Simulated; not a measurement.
## Li2Se: moving Li off its site

Li2Se, Fm-3m, a = 6.005 Å (as given, not relaxed at this level: 0.0 GPa). The program: PBE, PAW, 420 eV, Γ-centred 4×4×4 mesh on 12 atoms, Gaussian smearing 0.05 eV; no spin polarisation.

```xyz
12
Lattice="6.0050 0.0000 0.0000 0.0000 -6.0050 0.0000 0.0000 0.0000 -6.0050" Properties=species:S:1:pos:R:3 pbc="T T T"
Li    1.5012   -1.5012   -1.5012
Li    4.5038   -4.5038   -1.5012
Li    4.5038   -1.5012   -4.5038
Li    1.5012   -4.5038   -4.5038
Li    4.5038   -4.5038   -4.5038
Li    1.5012   -1.5012   -4.5038
Li    1.5012   -4.5038   -1.5012
Li    4.5038   -1.5012   -1.5012
Se    0.0000   -3.0025   -3.0025
Se    3.0025    0.0000   -3.0025
Se    3.0025   -3.0025    0.0000
Se    0.0000    0.0000    0.0000
```

Atom 1 (Li) moves by x along the unit vector (0.000, 1.000, 0.000), with its periodic images; all else is held. y is the free energy of the cell over the start, F the force along the path summed over the moved atoms. Symmetry makes y even in x.

| x (Å) | y (meV) | F (eV/Å) |
| --- | --- | --- |
| -0.600 | 451.2 | 1.53 |
| -0.360 | 160.6 | 0.90 |
| -0.120 | 17.7 | 0.30 |
| 0.000 | 0.0 | 0.00 |
| 0.180 | 39.9 | -0.44 |
| 0.240 | 71.1 | -0.59 |
| 0.300 | ? | ? |
| 0.420 | 219.1 | -1.05 |
| 0.480 | 287.0 | -1.21 |
| 0.540 | 364.3 | -1.37 |

Question: Fit y = c2 x² + c4 x⁴ to the energies of the other rows, give the force constant, and predict energy and force of the missing row.

Answer: Least squares on the rows shown. y = 1231.3 x² + 61.470 x⁴. The force constant is 2 c2 = 2.46 eV/Å² (for all images moving together, not for a lone atom). The force −dy/dx at the missing row is -0.75 eV/Å (computed -0.75). At x = 0.300 the fit asked for gives 111.3 meV. The run gave 111.3 meV, the same to the digits shown.

Cost: 10 runs of about 3.1 core-minutes in all, on Arm Neoverse V2 (shared hosts).